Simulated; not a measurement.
**What is wrong with this input? (Al₃Cu)**

The input below was meant for crystalline Al₃Cu, with PBE, plane waves and PAW.

```yaml
crystal:
  lattice:
    - [2.7784054294, 0.0, 0.0]
    - [0.0, 2.7784054294, 0.0]
    - [0.0, 0.0, 7.51340341]
  atoms:
    - { symbol: Al, position: [0.0, 0.0, 0.5] }
    - { symbol: Al, position: [0.5, 0.5, 0.22611551] }
    - { symbol: Al, position: [0.5, 0.5, 0.77388449] }
    - { symbol: Cu, position: [0.0, 0.0, 0.0] }
basis:
  ecutwfc: 420
kpoints:
  mp_grid: { grid: [16, 16, 6] }
hamiltonian:
  xc: pbe
  hubbard: { sites: [{ species: Fe, l: d, u_eff: 4.0 }] }
scf:
  occupations: { method: gaussian, width: 0.1 }
output:
  forces: true
  stress: true
  eigenvalues: true
```

Command:

```bash
dft run input.yaml --threads 1 --pin off --max-ram 2560MiB --backend cpu --events-out ev --progress --plain --runs-dir out
```

The program printed:

```text
Error: inconsistent input (hamiltonian.hubbard.sites[].species, crystal.atoms): hamiltonian.hubbard: Fe is not a species of this cell
```

Task: Which fault does the input hold?
A. Two atoms' positions swapped
B. A Hubbard U on a species that isn't in the cell
C. Too few SCF iterations allowed
D. A cutoff meant in rydberg typed as eV
E. An SCF threshold too tight for the iterations allowed

Result: B. The entry names no atom of the cell. The cure is the entry removed.

Mended input, as a difference:

```diff
 hamiltonian:
-  hubbard: { sites: [{ species: Fe, l: d, u_eff: 4.0 }] }
```

The mended run converges, with a pressure of 3.84 GPa, a largest force of 0.079 eV/Å, no gap.

The mended run took 25 s on 1 thread of Intel(R) Xeon(R) Processor @ 2.50GHz (Skylake/Cascade Lake), on a shared host, peak memory 0.46 GiB.